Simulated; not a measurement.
## SrC2: band structure with PBEsol

SrC2:

```
CELL_PARAMETERS angstrom
-2.05715 2.05715 3.38300
2.05715 -2.05715 3.38300
2.05715 2.05715 -3.38300
ATOMIC_POSITIONS crystal
Sr 0.00000 0.00000 0.00000
C 0.58800 0.58800 0.00000
C 0.41200 0.41200 0.00000
```

* Program: an electronic-structure code
* Task: band structure
* Functional: PBEsol
* Potentials or basis: all-electron LAPW, scalar-relativistic
* Cutoff: 687 eV (chosen from the basis error)
* Basis error allowed: 0.002 eV/atom
* k mesh: 9 × 9 × 9
* Occupations: fermi-dirac, width 0.05 eV
* Spin: no spin polarisation

* Pressure: 5.0 GPa
* Largest force: 6.593 eV/Å
* Band gap on the k mesh: 1.85 eV, indirect (least direct gap 2.62 eV)
* Band gap along the path: 1.81 eV, indirect (least direct gap 2.56 eV)

Forces in eV/Å, atoms in the order of the input:
```
Sr   0.000  0.000  0.000
C    0.000  0.000  6.593
C    0.000  0.000 -6.593
```

Stress tensor (GPa, compression positive):
```
-2.18  0.00  0.00
 0.00 -2.18  0.00
 0.00  0.00 19.33
```

Levels at the corners of the path, in eV from the valence-band top:
```
point  band 17  band 18  band 19  band 20  band 21  band 22  band 23  band 24
    Γ    -2.16    -1.99    -1.09    -1.09     3.76     3.76     4.58     5.35
    X    -2.43    -2.04    -1.39    -0.75     1.81     6.43     7.36     8.48
    Y    -2.85    -1.97    -1.93    -0.43     3.28     6.34     6.70     7.42
    S    -3.12    -2.31    -1.73    -0.29     5.02     5.70     6.76     7.72
    Γ    -2.16    -1.99    -1.09    -1.09     3.76     3.76     4.58     5.35
    Z    -3.34    -1.42    -1.42    -0.02     3.31     5.95     7.33     7.44
   S1    -3.12    -2.31    -1.73    -0.29     5.02     5.70     6.76     7.72
    N    -3.51    -2.21    -1.83    -0.29     5.15     6.31     6.41     7.04
```

It took 51 s on 2 threads of Arm Neoverse V2, with other jobs on the host, peak memory 0.96 GiB.

Caveat: forces of over 1 eV/Å show positions far from the minimum, so gaps and moduli don't describe the material at rest. As with any semilocal functional, this PBEsol gap is likely too small.
